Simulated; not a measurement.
## PbSe: the effect of functional

PbSe:

```
Pb Se
1.0
     3.70707    0.00000    0.00000
     0.00000    3.70707    0.00000
     0.00000    0.00000    3.70707
Pb Se
1 1
Cartesian
  0.0000 0.0000 0.0000
  1.8535 1.8535 1.8535
```

Measurements of this composition are mostly on another form, of space group No. 225.

The cell isn't the ideal one: volume scaled by 0.94.

Alike in all runs:

```yaml
Program: an electronic-structure code
Task: single point
Potentials_or_basis: all-electron LAPW, scalar-relativistic
Cutoff: 165 eV (chosen from the basis error)
Basis_error_allowed: 0.001 eV/atom
k_mesh: 7 × 7 × 7
Occupations: fermi-dirac, width 0.05 eV
Spin: no spin polarisation
```

```csv
functional,pressure (GPa)
LDA,-1.9
PBEsol,?
r2SCAN,2.6
```

Task: What does the run with functional PBEsol give?

Result: Pressure -0.2 GPa.

Cost: 3 timed runs behind this (inputs of 2 atoms) took 7.8 to 11 s of wall time each, on one thread of Arm Neoverse V1. The hosts were shared with other jobs. The program was a development build.
